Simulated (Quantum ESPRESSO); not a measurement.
# V (P6_3/mmc) in Quantum ESPRESSO: further runs

Runs on V. Level: LDA. Tasks: single point, equation of state.

Program: Quantum ESPRESSO 7.5. These are calculated values, not measurements. Logs are shortened: lines on timing, memory, paths and dates and some standing lists are left out, and cuts for length are marked.

## 1. Starting point

The structure is hexagonal, space group P6_3/mmc (No. 194). The conventional cell has a = 2.604 Å, b = 2.604 Å, c = 4.723 Å, α = 90.00°, β = 90.00°, γ = 120.00°. V (site symmetry -6m2) has 12 V at 2.60 to 2.80 Å as nearest neighbours.

This isn't the form of V at room conditions, which is bcc.

## 2. Single point, LDA, collinear spin, ferromagnetic start, 13.04 Å³/atom

Input file pw.in:

```
&CONTROL
  calculation = 'scf'
  prefix = 'pwscf'
  outdir = './tmp'
  pseudo_dir = './pseudo'
  tstress = .true.
  disk_io = 'nowf'
/
&SYSTEM
  ibrav = 0
  nat = 2
  ntyp = 1
  ecutwfc = 45
  ecutrho = 360
  nbnd = 23
  occupations = 'smearing'
  smearing = 'fd'
  degauss = 0.00367493
  nspin = 2
  starting_magnetization(1) = 0.1538
/
&ELECTRONS
  conv_thr = 4d-10
  electron_maxstep = 120
  mixing_beta = 0.3
/
ATOMIC_SPECIES
V     50.9415 v_lda_v1.4.uspp.F.UPF
CELL_PARAMETERS angstrom
   2.5511303260    0.0000000000    0.0000000000
  -1.2755651630    2.2093436706    0.0000000000
   0.0000000000    0.0000000000    4.6269143324
ATOMIC_POSITIONS crystal
V      0.3333333333    0.6666666667    0.2500000000
V      0.6666666667    0.3333333333    0.7500000000
K_POINTS automatic
12 12 6 0 0 0
```

Potentials or basis: GBRV 1.5 LDA.

Run with:

```sh
$ OMP_NUM_THREADS=1 mpirun -n 2 pw.x -nk 2 -in pw.in > pw.out
```

pw.out:

```text
This program is part of the open-source Quantum ESPRESSO suite
     for quantum simulation of materials; please cite
[... 13 lines left out ...]
     --------------------
     sticks:   dense  smooth     PW     G-vecs:    dense   smooth      PW
     Sum         583     295     91                20351     7207    1323

     Using Slab Decomposition

     bravais-lattice index     =            0
     lattice parameter (alat)  =       4.8209  a.u.
     unit-cell volume          =     175.9884 (a.u.)^3
     number of atoms/cell      =            2
     number of atomic types    =            1
     number of electrons       =        26.00
     number of Kohn-Sham states=           23
     kinetic-energy cutoff     =      45.0000  Ry
     charge density cutoff     =     360.0000  Ry
     scf convergence threshold =      4.0E-10
     mixing beta               =       0.3000
     number of iterations used =            8  plain     mixing
     Exchange-correlation=  SLA  PZ   NOGX NOGC
                           (   1   1   0   0   0   0   0)

     celldm(1)=   4.820938  celldm(2)=   0.000000  celldm(3)=   0.000000
     celldm(4)=   0.000000  celldm(5)=   0.000000  celldm(6)=   0.000000

     crystal axes: (cart. coord. in units of alat)
               a(1) = (   1.000000   0.000000   0.000000 )
               a(2) = (  -0.500000   0.866025   0.000000 )
               a(3) = (   0.000000   0.000000   1.813672 )

     reciprocal axes: (cart. coord. in units 2 pi/alat)
               b(1) = (  1.000000  0.577350 -0.000000 )
               b(2) = (  0.000000  1.154701  0.000000 )
               b(3) = (  0.000000 -0.000000  0.551368 )

     PseudoPot. # 1 for V  read from file:
     v_lda_v1.4.uspp.F.UPF
     Pseudo is Ultrasoft + core correction, Zval = 13.0
     Generated by new atomic code, or converted to UPF format
     Using radial grid of  853 points,  6 beta functions with:
                l(1) =   0
                l(2) =   0
                l(3) =   1
                l(4) =   1
                l(5) =   2
                l(6) =   2
     Q(r) pseudized with  8 coefficients,  rinner =    1.100   1.100   1.100
                                                       1.100   1.100

     atomic species   valence    mass     pseudopotential
     V                13.00    50.94150     V ( 1.00)

     Starting magnetic structure
     atomic species   magnetization
     V               0.154

     24 Sym. Ops., with inversion, found (12 have fractional translation)

   Cartesian axes

     site n.     atom                  positions (alat units)
         1        V      tau(   1) = (  -0.0000000   0.5773503   0.4534181  )
         2        V      tau(   2) = (   0.5000000   0.2886751   1.3602542  )

     number of k points=    76  Fermi-Dirac smearing, width (Ry)=  0.0037
                       cart. coord. in units 2pi/alat
        k(    1) = (   0.0000000   0.0000000   0.0000000), wk =   0.0011574
        k(    2) = (   0.0000000   0.0000000   0.0918946), wk =   0.0023148
        k(    3) = (   0.0000000   0.0000000   0.1837892), wk =   0.0023148
        k(    4) = (   0.0000000   0.0000000  -0.2756838), wk =   0.0011574
        k(    5) = (   0.0000000   0.0962250   0.0000000), wk =   0.0069444
        k(    6) = (   0.0000000   0.0962250   0.0918946), wk =   0.0138889
[... 68 lines left out ...]
        k(   75) = (   0.3333333   0.5773503   0.1837892), wk =   0.0046296
        k(   76) = (   0.3333333   0.5773503  -0.2756838), wk =   0.0023148

     Dense  grid:    20351 G-vectors     FFT dimensions: (  30,  30,  54)

     Smooth grid:     7207 G-vectors     FFT dimensions: (  24,  24,  40)

     Check: negative core charge=   -0.000004
     Generating pointlists ...
     new r_m :   0.4125 (alat units)  1.9886 (a.u.) for type    1

     Initial potential from superposition of free atoms

     starting charge      25.9980, renormalised to      26.0000

     negative rho (up, down):  3.816E-04 2.798E-04
     Starting wfcs are   20 randomized atomic wfcs +    3 random wfcs

     Self-consistent Calculation

     iteration #  1     ecut=    45.00 Ry     beta= 0.30
     Davidson diagonalization with overlap
     ethr =  1.00E-02,  avg # of iterations =  3.5

     Threshold (ethr) on eigenvalues was too large:
     Diagonalizing with lowered threshold

     Davidson diagonalization with overlap
     ethr =  5.82E-04,  avg # of iterations =  1.0

     negative rho (up, down):  3.490E-04 6.680E-04

     total energy              =    -290.06956763 Ry
     estimated scf accuracy    <       0.15538580 Ry

     total magnetization       =     2.00 Bohr mag/cell
     absolute magnetization    =     2.00 Bohr mag/cell

     iteration #  2     ecut=    45.00 Ry     beta= 0.30
     Davidson diagonalization with overlap
     ethr =  5.98E-04,  avg # of iterations =  1.5

     negative rho (up, down):  2.300E-04 9.623E-04

     total energy              =    -290.09487145 Ry
     estimated scf accuracy    <       0.03747224 Ry

     total magnetization       =     1.83 Bohr mag/cell
     absolute magnetization    =     1.83 Bohr mag/cell

     iteration #  3     ecut=    45.00 Ry     beta= 0.30
     Davidson diagonalization with overlap
     ethr =  1.44E-04,  avg # of iterations =  1.4

     negative rho (up, down):  7.769E-05 1.284E-03

     total energy              =    -290.10868178 Ry
     estimated scf accuracy    <       0.01549989 Ry

     total magnetization       =     1.56 Bohr mag/cell
     absolute magnetization    =     1.56 Bohr mag/cell

     iteration #  4     ecut=    45.00 Ry     beta= 0.30
     Davidson diagonalization with overlap
     ethr =  5.96E-05,  avg # of iterations =  1.5

     negative rho (up, down):  2.462E-04 1.160E-03

     total energy              =    -290.11853863 Ry
     estimated scf accuracy    <       0.00275217 Ry

     total magnetization       =     0.75 Bohr mag/cell
     absolute magnetization    =     0.75 Bohr mag/cell

     iteration #  5     ecut=    45.00 Ry     beta= 0.30
     Davidson diagonalization with overlap
     ethr =  1.06E-05,  avg # of iterations =  2.2

     negative rho (up, down):  5.180E-04 8.250E-04

     total energy              =    -290.12171014 Ry
     estimated scf accuracy    <       0.00082044 Ry

     total magnetization       =     0.29 Bohr mag/cell
     absolute magnetization    =     0.29 Bohr mag/cell

     iteration #  6     ecut=    45.00 Ry     beta= 0.30
     Davidson diagonalization with overlap
     ethr =  3.16E-06,  avg # of iterations =  2.0

     negative rho (up, down):  6.472E-04 7.041E-04

     total energy              =    -290.12212092 Ry
     estimated scf accuracy    <       0.00033563 Ry

     total magnetization       =     0.17 Bohr mag/cell
     absolute magnetization    =     0.17 Bohr mag/cell

     iteration #  7     ecut=    45.00 Ry     beta= 0.30
     Davidson diagonalization with overlap
     ethr =  1.29E-06,  avg # of iterations =  1.5

     negative rho (up, down):  6.715E-04 6.769E-04

     total energy              =    -290.12241729 Ry
     estimated scf accuracy    <       0.00001239 Ry

     total magnetization       =     0.04 Bohr mag/cell
     absolute magnetization    =     0.04 Bohr mag/cell

     iteration #  8     ecut=    45.00 Ry     beta= 0.30
     Davidson diagonalization with overlap
     ethr =  4.77E-08,  avg # of iterations =  1.9

     negative rho (up, down):  6.793E-04 6.686E-04

     total energy              =    -290.12243291 Ry
     estimated scf accuracy    <       0.00000362 Ry

     total magnetization       =     0.00 Bohr mag/cell
     absolute magnetization    =     0.00 Bohr mag/cell

     iteration #  9     ecut=    45.00 Ry     beta= 0.30
     Davidson diagonalization with overlap
     ethr =  1.39E-08,  avg # of iterations =  1.9

     negative rho (up, down):  6.719E-04 6.765E-04

     total energy              =    -290.12243353 Ry
     estimated scf accuracy    <       0.00000021 Ry

     total magnetization       =    -0.00 Bohr mag/cell
     absolute magnetization    =     0.00 Bohr mag/cell

     iteration # 10     ecut=    45.00 Ry     beta= 0.30
     Davidson diagonalization with overlap
     ethr =  8.14E-10,  avg # of iterations =  2.0

     negative rho (up, down):  6.752E-04 6.735E-04

     total energy              =    -290.12243387 Ry
     estimated scf accuracy    <       0.00000033 Ry

     total magnetization       =     0.00 Bohr mag/cell
     absolute magnetization    =     0.00 Bohr mag/cell

     iteration # 11     ecut=    45.00 Ry     beta= 0.30
     Davidson diagonalization with overlap
     ethr =  8.14E-10,  avg # of iterations =  1.5

     negative rho (up, down):  6.742E-04 6.745E-04

     total energy              =    -290.12243430 Ry
     estimated scf accuracy    <       0.00000002 Ry

     total magnetization       =    -0.00 Bohr mag/cell
     absolute magnetization    =     0.00 Bohr mag/cell

     iteration # 12     ecut=    45.00 Ry     beta= 0.30
     Davidson diagonalization with overlap
     ethr =  8.90E-11,  avg # of iterations =  1.3

     negative rho (up, down):  6.743E-04 6.744E-04

     total energy              =    -290.12243433 Ry
     estimated scf accuracy    <          8.3E-10 Ry

     total magnetization       =     0.00 Bohr mag/cell
     absolute magnetization    =     0.00 Bohr mag/cell

     iteration # 13     ecut=    45.00 Ry     beta= 0.30
     Davidson diagonalization with overlap
     ethr =  3.18E-12,  avg # of iterations =  2.0

     negative rho (up, down):  6.744E-04 6.744E-04

     Magnetic moment per site  (integrated on atomic sphere of radius R)
     atom   1 (R=0.412)  charge= 11.2702  magn= -0.0000
     atom   2 (R=0.412)  charge= 11.2702  magn= -0.0000

     End of self-consistent calculation

     Number of k-points >= 100: set verbosity='high' to print the bands.

     the Fermi energy is    17.2547 ev

!    total energy              =    -290.12243433 Ry
     estimated scf accuracy    <          5.0E-11 Ry
     smearing contrib. (-TS)   =      -0.00162227 Ry
     internal energy E=F+TS    =    -290.12081206 Ry

     The total energy is F=E-TS. E is the sum of the following terms:
     one-electron contribution =     -89.94153125 Ry
     hartree contribution      =      57.82700813 Ry
     xc contribution           =     -38.90185896 Ry
     ewald contribution        =    -219.10442999 Ry

     total magnetization       =    -0.00 Bohr mag/cell
     absolute magnetization    =     0.00 Bohr mag/cell

     convergence has been achieved in  13 iterations

     Computing stress (Cartesian axis) and pressure

     negative rho (up, down):  6.744E-04 6.744E-04
          total   stress  (Ry/bohr**3)                   (kbar)     P=      -24.41
  -0.00020655   0.00000000  -0.00000000          -30.38        0.00       -0.00
   0.00000000  -0.00020655  -0.00000000            0.00      -30.38       -0.00
  -0.00000000  -0.00000000  -0.00008466           -0.00       -0.00      -12.45

=------------------------------------------------------------------------------=
   JOB DONE.
=------------------------------------------------------------------------------=
```

Run time: 17 s. Hardware: 2 MPI ranks of Intel Xeon 6975P-C (Granite Rapids), shared host; peak memory 0.22 GiB.

Results:

```
Free energy                                           : -3947.3168 eV
Pressure                                              : -2.4 GPa
Band gap on the k mesh                                : none (metal or under the smearing width)
Net moment                                            : 0.00 μB per cell
Absolute moment                                       : 0.00 μB per cell
Valence electrons inside the program's atomic spheres : V 11.27
```

## 3. Single point, LDA, collinear spin, ferromagnetic start, 13.32 Å³/atom

pw.in: that of step 2 with these lines changed.

```diff
@@ -29,5 +29,5 @@
 CELL_PARAMETERS angstrom
-   2.5511303260    0.0000000000    0.0000000000
-  -1.2755651630    2.2093436706    0.0000000000
-   0.0000000000    0.0000000000    4.6269143324
+   2.5690966245    0.0000000000    0.0000000000
+  -1.2845483122    2.2249029415    0.0000000000
+   0.0000000000    0.0000000000    4.6594993097
 ATOMIC_POSITIONS crystal
```

Potentials or basis: GBRV 1.5 LDA.

Run with:

```sh
$ OMP_NUM_THREADS=1 mpirun -n 2 pw.x -nk 2 -in pw.in > pw.out
```

It took 18 s on 2 MPI ranks of Intel Xeon 6975P-C (Granite Rapids), shared host; peak memory 0.22 GiB.

The run converged. Its results:

```yaml
Free_energy: -3947.3019 eV
Pressure: -6.3 GPa
Band_gap_on_the_k_mesh: none (metal or under the smearing width)
Net_moment: 0.00 μB per cell
Absolute_moment: 0.00 μB per cell
Valence_electrons_inside_the_program's_atomic_spheres: V 11.28
```

## 4. Single point, LDA, collinear spin, ferromagnetic start, 13.59 Å³/atom

pw.in: that of step 3 with these lines changed.

```diff
@@ -29,5 +29,5 @@
 CELL_PARAMETERS angstrom
-   2.5690966245    0.0000000000    0.0000000000
-  -1.2845483122    2.2249029415    0.0000000000
-   0.0000000000    0.0000000000    4.6594993097
+   2.5868150921    0.0000000000    0.0000000000
+  -1.2934075460    2.2402475846    0.0000000000
+   0.0000000000    0.0000000000    4.6916348032
 ATOMIC_POSITIONS crystal
```

Run with:

```sh
$ OMP_NUM_THREADS=1 mpirun -n 2 pw.x -nk 2 -in pw.in > pw.out
```

Run time: 18 s. Hardware: 2 MPI ranks of Intel Xeon 6975P-C (Granite Rapids), shared host; peak memory 0.22 GiB.

The run converged. Its results:

```
Free energy                                           : -3947.2742 eV
Pressure                                              : -9.8 GPa
Band gap on the k mesh                                : none (metal or under the smearing width)
Net moment                                            : 0.00 μB per cell
Absolute moment                                       : 0.00 μB per cell
Valence electrons inside the program's atomic spheres : V 11.30
```

## 5. Single point, LDA, collinear spin, ferromagnetic start, 13.87 Å³/atom

pw.in: that of step 4 with these lines changed.

```diff
@@ -29,5 +29,5 @@
 CELL_PARAMETERS angstrom
-   2.5868150921    0.0000000000    0.0000000000
-  -1.2934075460    2.2402475846    0.0000000000
-   0.0000000000    0.0000000000    4.6916348032
+   2.6042941027    0.0000000000    0.0000000000
+  -1.3021470513    2.2553848518    0.0000000000
+   0.0000000000    0.0000000000    4.7233360000
 ATOMIC_POSITIONS crystal
```

Run with:

```sh
$ OMP_NUM_THREADS=1 mpirun -n 2 pw.x -nk 2 -in pw.in > pw.out
```

Wall time 18 s (2 MPI ranks of Intel Xeon 6975P-C (Granite Rapids), shared host); peak memory 0.22 GiB.

The run converged. Its results:

```yaml
Free_energy: -3947.2352 eV
Pressure: -12.9 GPa
Band_gap_on_the_k_mesh: none (metal or under the smearing width)
Net_moment: 0.00 μB per cell
Absolute_moment: 0.00 μB per cell
Valence_electrons_inside_the_program's_atomic_spheres: V 11.31
```

## 6. Single point, LDA, collinear spin, ferromagnetic start, 14.15 Å³/atom

pw.in: that of step 5 with these lines changed.

```diff
@@ -29,5 +29,5 @@
 CELL_PARAMETERS angstrom
-   2.6042941027    0.0000000000    0.0000000000
-  -1.3021470513    2.2553848518    0.0000000000
-   0.0000000000    0.0000000000    4.7233360000
+   2.6215415862    0.0000000000    0.0000000000
+  -1.3107707930    2.2703216106    0.0000000000
+   0.0000000000    0.0000000000    4.7546172825
 ATOMIC_POSITIONS crystal
```

Potentials or basis: GBRV 1.5 LDA.

Run with:

```sh
$ OMP_NUM_THREADS=1 mpirun -n 2 pw.x -nk 2 -in pw.in > pw.out
```

It took 18 s on 2 MPI ranks of Intel Xeon 6975P-C (Granite Rapids), shared host; peak memory 0.22 GiB.

Results (log left out):

| Property | Result |
| --- | --- |
| Free energy | -3947.1858 eV |
| Pressure | -15.7 GPa |
| Band gap on the k mesh | none (metal or under the smearing width) |
| Net moment | 0.00 μB per cell |
| Absolute moment | 0.00 μB per cell |
| Valence electrons inside the program's atomic spheres | V 11.32 |

## 7. Single point, LDA, collinear spin, ferromagnetic start, 14.43 Å³/atom

pw.in: that of step 6 with these lines changed.

```diff
@@ -29,5 +29,5 @@
 CELL_PARAMETERS angstrom
-   2.6215415862    0.0000000000    0.0000000000
-  -1.3107707930    2.2703216106    0.0000000000
-   0.0000000000    0.0000000000    4.7546172825
+   2.6385650605    0.0000000000    0.0000000000
+  -1.3192825302    2.2850643718    0.0000000000
+   0.0000000000    0.0000000000    4.7854922858
 ATOMIC_POSITIONS crystal
```

Run with:

```sh
$ OMP_NUM_THREADS=1 mpirun -n 2 pw.x -nk 2 -in pw.in > pw.out
```

Run time: 18 s. Hardware: 2 MPI ranks of Intel Xeon 6975P-C (Granite Rapids), shared host; peak memory 0.24 GiB.

Results (log left out):

```yaml
Free_energy: -3947.1271 eV
Pressure: -18.3 GPa
Band_gap_on_the_k_mesh: none (metal or under the smearing width)
Net_moment: 0.00 μB per cell
Absolute_moment: 0.00 μB per cell
Valence_electrons_inside_the_program's_atomic_spheres: V 11.33
```

## 8. Single point, LDA, collinear spin, ferromagnetic start, 14.70 Å³/atom

pw.in: that of step 7 with these lines changed.

```diff
@@ -29,5 +29,5 @@
 CELL_PARAMETERS angstrom
-   2.6385650605    0.0000000000    0.0000000000
-  -1.3192825302    2.2850643718    0.0000000000
-   0.0000000000    0.0000000000    4.7854922858
+   2.6553716605    0.0000000000    0.0000000000
+  -1.3276858302    2.2996193144    0.0000000000
+   0.0000000000    0.0000000000    4.8159739502
 ATOMIC_POSITIONS crystal
```

Run with:

```sh
$ OMP_NUM_THREADS=1 mpirun -n 2 pw.x -nk 2 -in pw.in > pw.out
```

Run time: 19 s. Hardware: 2 MPI ranks of Intel Xeon 6975P-C (Granite Rapids), shared host; peak memory 0.24 GiB.

The run converged. Its results:

* Free energy: -3947.0601 eV
* Pressure: -20.5 GPa
* Band gap on the k mesh: none (metal or under the smearing width)
* Net moment: 0.00 μB per cell
* Absolute moment: 0.00 μB per cell
* Valence electrons inside the program's atomic spheres: V 11.34

## 9. Equation of state, LDA, collinear spin, ferromagnetic start

Potentials or basis: GBRV 1.5 LDA.

This step only gathers the single runs of the series.

What came out:

| Property | Result |
| --- | --- |
| Equilibrium volume | 12.88 Å³/atom (rough: see the caveat) |
| Bulk modulus at fixed shape and positions | 201 GPa (rough) |

Energy against volume, from the lowest point:
```tsv
volume (Å³/atom)	energy (meV/atom)
13.039	0.00
13.317	7.48
13.594	21.30
13.872	40.83
14.149	65.53
14.427	94.86
14.704	128.35
```

Caveat: the minimum lies near or beyond the end of the volumes run; the cell was scaled at fixed shape and fractional positions, which overstates the stiffness of a crystal with free parameters, most of all of layers and chains.

## 10. For comparison

An earlier run on the cell as given: functional PBE; potentials or basis SSSP 1.3 efficiency PBE; cutoff 748 eV; density cutoff 5987 eV; k mesh 12 × 12 × 6; occupations fermi-dirac, width 0.05 eV; collinear spin, ferromagnetic start; starting moments [2.0, 2.0] μB.

- Pressure: -0.7 GPa
- Band gap on the k mesh: none (metal or under the smearing width)
- Net moment: 0.00 μB per cell
- Absolute moment: 0.00 μB per cell
- Valence electrons inside the program's atomic spheres: V 11.29
